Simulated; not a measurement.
# IrW (Pmma): reference runs

Reference runs on IrW: the cell as given and a disturbed copy.

Everything below comes from runs of the program. Logs are shortened: lines on timing, memory, paths and dates and some standing lists are left out, and cuts for length are marked.

## (1) Starting point

It takes space group Pmma (No. 51, orthorhombic). Conventional cell: a = 4.452 Å, b = 2.760 Å, c = 4.811 Å, α = 90.00°, β = 90.00°, γ = 90.00°. Ir (site symmetry mm2) is surrounded by 8 W at 2.74 to 2.77 Å and 4 Ir at 2.75 to 2.76 Å. Around W (site symmetry mm2) lie 8 Ir at 2.74 to 2.77 Å and 4 W at 2.75 to 2.76 Å.

## (2) Single point, PBE

Input file input.yaml:

```yaml
crystal:
  lattice:
    - [4.452, 0.0, 0.0]
    - [0.0, 2.76, 0.0]
    - [0.0, 0.0, 4.811]
  atoms:
    - { symbol: Ir, position: [0.75, 0.5, 0.333] }
    - { symbol: Ir, position: [0.25, 0.5, 0.667] }
    - { symbol: W, position: [0.75, 0.0, 0.833] }
    - { symbol: W, position: [0.25, 0.0, 0.167] }
hamiltonian:
  xc: pbe
  pseudopotentials: { kind: paw }
kpoints:
  mp_grid: { grid: [6, 10, 6] }
scf:
  occupations: { method: fermi_dirac, width: 0.05 }
output:
  forces: true
  stress: true
  eigenvalues: true
```

Potentials or basis: built-in PAW.

Run with:

```
dft run input.yaml --threads 2 --pin off --max-ram 5120MiB --backend cpu --events-out ev --progress --plain --runs-dir out
```

Standard output:

```text
Warning: RAYON_NUM_THREADS=2 ignored (pool sized by the plan → 2); use --threads N
Engine: dft, aarch64-unknown-linux-gnu
Pseudopotentials: kind: paw
Pseudopotential: Ir, paw, valence charge 17, recommended cutoff 420 eV (normal), Ir.paw
Pseudopotential: W, paw, valence charge 14, recommended cutoff 420 eV (normal), W.paw
Functional definition: PBE
  parameter kappa = 0.804
  parameter beta = 0.06672455060314922
  exchange = pbe_x(kappa = kappa, mu = beta*pi^2/3)
  correlation = pbe_c(beta = beta)
Crystal: 4 atoms, lattice volume = 59.115 Å³
Basis set: ecut = 420 eV, 1163 PW (Γ), exchange–correlation on 60×40×72 points (8 copies of the dense FFT grid, shifted against one another)
Bands: 38, of which v1, the nominal top of the filled ones, is band 31 counted from 1 (30 counted from 0)
Symmetry: 8 space group operations
Space group: Pmma (ITA 51), of the structure as read, at distance tolerance 3.9e-5 Å
k-points: 96 of 360
Non-local potential: Ir, projectors of the file, l = 0: 3, l = 1: 2, l = 2: 2, l = 3: 1
Non-local potential: W, projectors of the file, l = 0: 3, l = 1: 2, l = 2: 2, l = 3: 1
PAW form: soft (Blöchl's): semilocal exchange-correlation on the pseudo side does not see the compensation charge
PAW one-centre angular grid: Ir, 590 points (default); XC on 64 Gauss nodes
PAW one-centre angular grid: W, 590 points (default); XC on 64 Gauss nodes
Initial density: superposition of atomic densities (neutral atoms: chi_scale 0, normalization atom), corrected by the library's trained network
Initial wavefunctions: pseudopotential atomic-orbital guess
Functional: x = pbe(κ = 0.804, μ = 0.2195149727645171), c = pbe(β = 0.06672455060314922)
SCF iter   1: F=—  HF=-44641.381508 eV  |F-HF|=—  |Δ(HF+E_count)|=         —  Δρ=8.70e-3  dr2=2.33e-2  ethr=1.77e-3  ⟨swp⟩=5.6  Hψ=12388  notcnv=0  defer=13
preconditioner: auto → Kerker (q_TF=auto, 2.750 Å⁻¹)  [metal: Δε(μ)=0.002 eV  Ē_g=6.182 eV  σ=0.050 eV  W_gap=0.01  n_scr=20 (ndim 8)  ℏωp=26.5 eV  f_vac=0.000  D(μ)=3.26/eV (n_scr^D=38)]
SCF iter   2: F=—  HF=-44641.385515 eV  |F-HF|=—  |Δ(HF+E_count)|=   4.01e-3  Δρ=5.03e-3  dr2=7.60e-3  ethr=3.76e-5  ⟨swp⟩=1.9  Hψ=5069  notcnv=0  defer=67
SCF iter   3: F=—  HF=-44641.387076 eV  |F-HF|=—  |Δ(HF+E_count)|=   1.56e-3  Δρ=3.98e-4  dr2=5.68e-5  ethr=1.23e-5  ⟨swp⟩=2.4  Hψ=4749  notcnv=0  defer=67
SCF iter   4: F=—  HF=-44641.387107 eV  |F-HF|=—  |Δ(HF+E_count)|=   3.05e-5  Δρ=6.49e-5  dr2=3.16e-6  ethr=9.15e-8  ⟨swp⟩=2.0  Hψ=4937  notcnv=0  defer=67
SCF iter   5: F=—  HF=-44641.387107 eV  |F-HF|=—  |Δ(HF+E_count)|=   1.31e-7  Δρ=1.86e-5  dr2=1.74e-7  ethr=5.10e-9  ⟨swp⟩=2.4  Hψ=5287  notcnv=0  defer=67
SCF iter   6: F=-44641.387107 eV  HF=-44641.387107 eV  |F-HF|=3.51e-9  |Δ(HF+E_count)|=   2.60e-9  Δρ=3.12e-6  dr2=7.54e-9  ethr=1.61e-10  ⟨swp⟩=7.8  Hψ=12957  notcnv=0
SCF 1 converged in 6 iterations: F = -44641.387107 eV  dr2 = 7.54e-9
SCF converged after 6 iterations
Free energy (F): -44641.387107 eV
Harris-Foulkes:  -44641.387107 eV  (|F-HF|=3.51e-9)
Internal energy: -44641.361297 eV  (E = F + TS)
E sigma→0 (E₀):  -44641.374202 eV
Entropy (-TS):   -0.025810 eV (-6.453 meV/atom)
Fermi energy:    24.117004 eV
--- Per-component energies (eV) ---
  E_band       = -320.141249
  E_kinetic    = 2148.692501
  E_local      = -3405.064550  (includes V_loc(G=0)·N_el)
  E_nonlocal   = 145.360326
  E_hartree    = 1292.500219
  E_xc         = -1071.911015
  E_vxc        = -1080.638312  (∫ρ·V_xc dr)
  E_paw        = -35571.583869  (= ΣΔE_a)
  E_vpaw       = -713.491514  (= ΣTr[D̂ρ^β])
  E_aug_tail   = -0.000005  (compensation charges beyond the density's cutoff)
  E_ewald      = -8179.354904
  E_smearing   = -0.025810  (= −TS)
  E_closure    = -0.000000  (closes the sum)
  Σ components = -44641.387107   (vs F -44641.387107, Δ=0.00e0)
--- Forces (eV/Å), atoms counted from 1 ---
  atom   1  Ir     0.00000000     0.00000000    -0.87594416
  atom   2  Ir     0.00000000     0.00000000     0.87594416
  atom   3  W      0.00000000     0.00000000    -0.35382583
  atom   4  W      0.00000000     0.00000000     0.35382583
  max |Σ_I F_I| component: 0.00e0 eV/Å
--- Stress (GPa, compression-positive) ---
        8.579707       0.000000       0.000000
        0.000000       8.385701       0.000000
        0.000000       0.000000       8.973507
  P = ⅓ Tr σ = 8.6463 GPa (86.463 kbar)
--- Band table (eV; the first three rows and the last of 96) ---
  k-point 0: bands = ["-68.1586", "-68.1394", "-49.6707", "-49.6122", "-25.1769", "-25.1032", "-24.9955", "-24.9364", "-24.8735", "-24.8391", "-14.1636", "-14.0738", "-13.8268", "-13.6217", "-13.5209", "-13.4449", "14.0775", "17.1725", "17.7487", "17.9357", "18.4545", "21.3124", "21.3771", "21.6953", "21.6977", "21.9522", "22.3948", "22.6430", "22.8143", "23.0540", "23.2454", "23.8113", "24.5397", "27.0325", "27.2291", "27.7006", "28.3295", "28.5070"]
  k-point 1: bands = ["-68.1586", "-68.1394", "-49.6707", "-49.6122", "-25.1760", "-25.1006", "-24.9943", "-24.9373", "-24.8732", "-24.8393", "-14.1638", "-14.0771", "-13.8366", "-13.6218", "-13.5219", "-13.4448", "14.3544", "17.3965", "17.7418", "17.9604", "18.6462", "20.8528", "21.4528", "21.8524", "21.8882", "21.8973", "22.3624", "22.5564", "22.6659", "22.9327", "23.1427", "23.5345", "23.9198", "27.2480", "27.2812", "27.7338", "27.8040", "28.0990"]
  k-point 2: bands = ["-68.1585", "-68.1394", "-49.6708", "-49.6123", "-25.1742", "-25.0954", "-24.9920", "-24.9392", "-24.8725", "-24.8397", "-14.1641", "-14.0837", "-13.8566", "-13.6222", "-13.5239", "-13.4446", "15.1259", "17.2081", "18.0422", "18.2148", "19.1839", "20.2304", "21.3918", "21.5316", "21.6511", "22.0175", "22.3733", "22.4183", "22.6469", "22.9341", "22.9980", "23.0105", "23.5135", "25.9758", "26.3765", "26.8363", "27.2821", "28.6049"]
  k-point 95: bands = ["-68.1314", "-68.1314", "-49.5873", "-49.5873", "-25.2145", "-25.2145", "-25.1152", "-25.1152", "-24.9123", "-24.9123", "-14.2945", "-14.2945", "-14.0600", "-14.0600", "-13.6151", "-13.6151", "17.5273", "17.5273", "17.5377", "17.5377", "19.5166", "19.5166", "19.5244", "19.5244", "22.9880", "22.9880", "24.3070", "24.3070", "24.5786", "24.5786", "25.0202", "25.0202", "26.2056", "26.2056", "28.0997", "28.0997", "28.3055", "28.3055"]
```

Run time: 4.4 s. Hardware: 2 threads of Arm Neoverse V1, shared host; peak memory 0.41 GiB.

What came out:

```
Free energy            : -44641.3871 eV
Pressure               : 8.6 GPa
Largest force          : 0.876 eV/Å
Band gap on the k mesh : none (metal or under the smearing width)
```

Forces on the atoms (eV/Å):
```
Ir   0.000  0.000 -0.876
Ir   0.000  0.000  0.876
W    0.000  0.000 -0.354
W    0.000  0.000  0.354
```

Levels at points of the mesh, in eV from the Fermi level:
```
              k point  band 29  band 30  band 31  band 32  band 33  band 34
   (0.00, 0.00, 0.00)    -1.30    -1.06    -0.87    -0.31     0.42     2.92
  (0.00, 0.00, -0.50)    -1.39    -1.08    -0.97    -0.94    -0.86     1.09
  (0.00, -0.50, 0.00)    -1.22    -0.84    -0.22     1.37     2.37     2.57
 (0.00, -0.50, -0.50)    -0.95    -0.52     1.96     2.18     2.47     4.13
  (-0.50, 0.00, 0.00)    -0.96    -0.96     0.50     0.50     1.68     1.68
 (-0.50, 0.00, -0.50)    -1.85    -1.85    -0.92    -0.92     1.67     1.67
 (-0.50, -0.50, 0.00)    -1.39    -1.39    -0.09    -0.09     2.02     2.02
(-0.50, -0.50, -0.50)     0.46     0.46     0.90     0.90     2.09     2.09
```

## (3) Single point, PBE (atoms moved at random, drawn with an rms of 0.05 Å)

Input file input.yaml:

```yaml
crystal:
  lattice:
    - [4.452, 0.0, 0.0]
    - [0.0, 2.76, 0.0]
    - [0.0, 0.0, 4.811]
  atoms:
    - { symbol: Ir, position: [0.744903, 0.501697, 0.328341] }
    - { symbol: Ir, position: [0.248794, 0.49236, 0.657406] }
    - { symbol: W, position: [0.750641, -0.007224, 0.841432] }
    - { symbol: W, position: [0.258734, -0.007849, 0.171757] }
hamiltonian:
  xc: pbe
  pseudopotentials: { kind: paw }
kpoints:
  mp_grid: { grid: [6, 10, 6] }
scf:
  occupations: { method: fermi_dirac, width: 0.05 }
output:
  forces: true
  stress: true
  eigenvalues: true
  write_density: true
  write_potential: true
  elf: true
  volumetric_format: npy
```

Potentials or basis: built-in PAW.

Run with:

```
dft run input.yaml --threads 2 --pin off --max-ram 5120MiB --backend cpu --events-out ev --progress --plain --runs-dir out
```

Standard output:

```text
Warning: RAYON_NUM_THREADS=2 ignored (pool sized by the plan → 2); use --threads N
[... 3 set-up lines as earlier in the session ...]
[... 61 lines left out ...]
  P = ⅓ Tr σ = 9.5578 GPa (95.578 kbar)
--- Band table (eV; the first three rows and the last of 184) ---
  k-point 0: bands = ["-68.1814", "-68.1203", "-49.6664", "-49.5895", "-25.1932", "-25.1179", "-24.9981", "-24.9241", "-24.8970", "-24.8162", "-14.1695", "-14.0656", "-13.8159", "-13.5948", "-13.5162", "-13.4311", "14.0782", "17.1573", "17.7495", "17.9570", "18.4855", "21.2451", "21.3590", "21.6839", "21.7196", "21.8434", "22.3579", "22.6632", "22.7962", "23.1211", "23.2660", "23.7948", "24.5608", "27.0834", "27.1766", "27.7009", "28.3693", "28.5138"]
  k-point 1: bands = ["-68.1814", "-68.1203", "-49.6665", "-49.5896", "-25.1923", "-25.1155", "-24.9967", "-24.9248", "-24.8969", "-24.8163", "-14.1699", "-14.0690", "-13.8255", "-13.5951", "-13.5171", "-13.4310", "14.3549", "17.3794", "17.7526", "17.9744", "18.6719", "20.8010", "21.4317", "21.7802", "21.8513", "21.8804", "22.3957", "22.5176", "22.6606", "23.0020", "23.1508", "23.5262", "23.9435", "27.1449", "27.3118", "27.7710", "27.8397", "28.1663"]
  k-point 2: bands = ["-68.1814", "-68.1203", "-49.6666", "-49.5897", "-25.1907", "-25.1107", "-24.9941", "-24.9264", "-24.8965", "-24.8164", "-14.1706", "-14.0753", "-13.8450", "-13.5956", "-13.5191", "-13.4309", "15.1252", "17.2263", "17.9845", "18.2674", "19.1891", "20.1697", "21.3676", "21.5095", "21.6203", "22.0601", "22.3364", "22.4263", "22.7097", "22.8941", "22.9212", "23.0420", "23.5330", "26.0487", "26.4040", "26.8556", "27.2249", "28.6099"]
  k-point 183: bands = ["-68.1620", "-68.1046", "-49.5971", "-49.5504", "-25.2527", "-25.1776", "-25.1388", "-25.1208", "-24.9167", "-24.8999", "-14.3008", "-14.2711", "-14.0730", "-14.0438", "-13.6265", "-13.5666", "17.5026", "17.5300", "17.5380", "17.5615", "19.3546", "19.3995", "19.6542", "19.6745", "22.9061", "23.1130", "24.1069", "24.3791", "24.4119", "24.6769", "24.9999", "25.0888", "26.1454", "26.2849", "27.9907", "28.2035", "28.2156", "28.4436"]
```

rho_z.tsv:

```text
# z_ang	rho[e/angstrom^3]
# format = dft-planar-average/11
# lattice	4.452000000	0.000000000	0.000000000
# lattice	0.000000000	2.760000000	0.000000000
# lattice	0.000000000	0.000000000	4.811000000
# sites	4
# site	77	3.316308156	1.384683720	1.579648551
# site	77	1.107630888	1.358913600	3.162780266
# site	74	3.341853732	-0.019938240	4.048129352
# site	74	1.151883768	-0.021663240	0.826322927
0.000000	5.007398e-1
0.133639	5.308575e-1
0.267278	6.442513e-1
0.400917	7.971754e-1
0.534556	9.401131e-1
0.668194	1.051640e0
[... 28 lines left out ...]
4.543722	6.941183e-1
4.677361	5.645320e-1
```

v_z.tsv:

```text
# z_ang	v_es[eV]	v_tot[eV]
# format = dft-planar-average/11
# xc	pbe
# density_cutoff_ev	1680
# datasets	Ir=:simpson_from_first_knot:soft	W=:simpson_from_first_knot:soft
# lattice	4.452000000	0.000000000	0.000000000
# lattice	0.000000000	2.760000000	0.000000000
# lattice	0.000000000	0.000000000	4.811000000
# sites	4
# site	77	3.316308156	1.384683720	1.579648551
# site	77	1.107630888	1.358913600	3.162780266
# site	74	3.341853732	-0.019938240	4.048129352
# site	74	1.151883768	-0.021663240	0.826322927
0.000000	1.700210e1	4.922464e0
0.133639	1.671479e1	4.485651e0
0.267278	1.559746e1	2.878462e0
0.400917	1.396152e1	5.717429e-1
0.534556	1.213329e1	-1.920841e0
0.668194	1.015986e1	-4.517304e0
[... 28 lines left out ...]
4.543722	1.514052e1	2.325161e0
4.677361	1.640679e1	4.107595e0
```

It took 22 s on 2 threads of Arm Neoverse V1, shared host; peak memory 0.54 GiB.

What came out:

| Quantity | Value |
| --- | --- |
| Free energy | -44641.2842 eV |
| Pressure | 9.6 GPa |
| Largest force | 1.827 eV/Å |
| Band gap on the k mesh | none (metal or under the smearing width) |

Forces in eV/Å, atoms in the order of the input:
```
Ir   0.640 -0.231 -0.265
Ir  -0.012  0.026  1.826
W   -0.012  0.083 -1.286
W   -0.616  0.122 -0.276
```

Stress tensor (GPa, compression positive):
```
 9.70 -0.17 -0.31
-0.17  8.83 -0.46
-0.31 -0.46 10.14
```

Levels at points of the mesh, in eV from the Fermi level:
| k point | band 27 | band 28 | band 29 | band 30 | band 31 | band 32 | band 33 | band 34 | band 35 | band 36 |
| --- | --- | --- | --- | --- | --- | --- | --- | --- | --- | --- |
| (0.00, 0.00, 0.00) | -1.75 | -1.44 | -1.31 | -0.98 | -0.84 | -0.31 | 0.46 | 2.98 | 3.07 | 3.60 |
| (0.00, 0.00, -0.50) | -1.88 | -1.60 | -1.40 | -1.23 | -0.98 | -0.95 | -0.76 | 1.20 | 1.81 | 2.24 |
| (0.00, -0.50, 0.00) | -2.30 | -1.36 | -1.24 | -0.76 | -0.23 | 1.44 | 2.45 | 2.56 | 3.09 | 4.10 |
| (0.00, -0.50, -0.50) | -1.85 | -1.05 | -0.94 | -0.49 | 1.96 | 2.18 | 2.48 | 4.16 | 4.21 | 4.71 |
| (-0.50, 0.00, 0.00) | -1.97 | -1.94 | -1.03 | -0.85 | 0.42 | 0.63 | 1.54 | 1.85 | 2.58 | 2.65 |
| (-0.50, 0.00, -0.50) | -1.95 | -1.89 | -1.79 | -1.72 | -1.02 | -0.78 | 1.51 | 1.57 | 1.87 | 1.94 |
| (-0.50, -0.50, 0.00) | -2.05 | -2.00 | -1.61 | -1.13 | -0.19 | 0.04 | 2.01 | 2.03 | 3.99 | 4.24 |
| (-0.50, -0.50, -0.50) | 0.00 | 0.27 | 0.31 | 0.57 | 0.89 | 0.98 | 2.04 | 2.18 | 3.89 | 4.10 |

The run has no spin-orbit coupling, so splittings on Ir, W are missing.
